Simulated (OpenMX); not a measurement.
The system is PbO (Litharge).

```
CELL_PARAMETERS angstrom
3.99000 0.00000 0.00000
0.00000 3.99000 0.00000
0.00000 0.00000 5.01000
ATOMIC_POSITIONS crystal
Pb 0.50000 0.00000 0.76000
Pb 0.00000 0.50000 0.24000
O 0.50000 0.50000 0.00000
O 0.00000 0.00000 0.00000
```

Base run:

- Program: OpenMX 3.8.5
- Functional: PBE
- Potentials or basis: OpenMX 2013 PBE set, Pb8.0-s3p2d2f1, O6.0-s2p2d1, grid cutoff 500 Ry
- k mesh: 5 × 5 × 5
- Occupations: fermi-dirac, width 0.05 eV
- Spin: no spin polarisation

Its results: pressure 4.2 GPa; largest force 0.363 eV/Å.

Q: The run is repeated on the same cell with these changes: potentials or basis from OpenMX 2013 PBE set, Pb8.0-s3p2d2f1, O6.0-s2p2d1, grid cutoff 500 Ry to OpenMX 2013 PBE set, Pb8.0-s3p2d2, O6.0-s2p2, grid cutoff 500 Ry. What comes out?

A: Pressure 7.3 GPa; largest force 0.856 eV/Å.

Caveats: the basis of atomic orbitals isn't converged, which shifts pressures, moduli and gaps.

Cost: of two timed runs behind this (PBE band structure; inputs of 4 atoms), the shorter needed 3.7 min of wall time and the longer 7.4 min, on one thread of Intel Xeon 6975P-C (Granite Rapids). Launch command: `openmx PbO.dat -nt 1 > PbO.std`. The hosts were shared, so the times are rough.
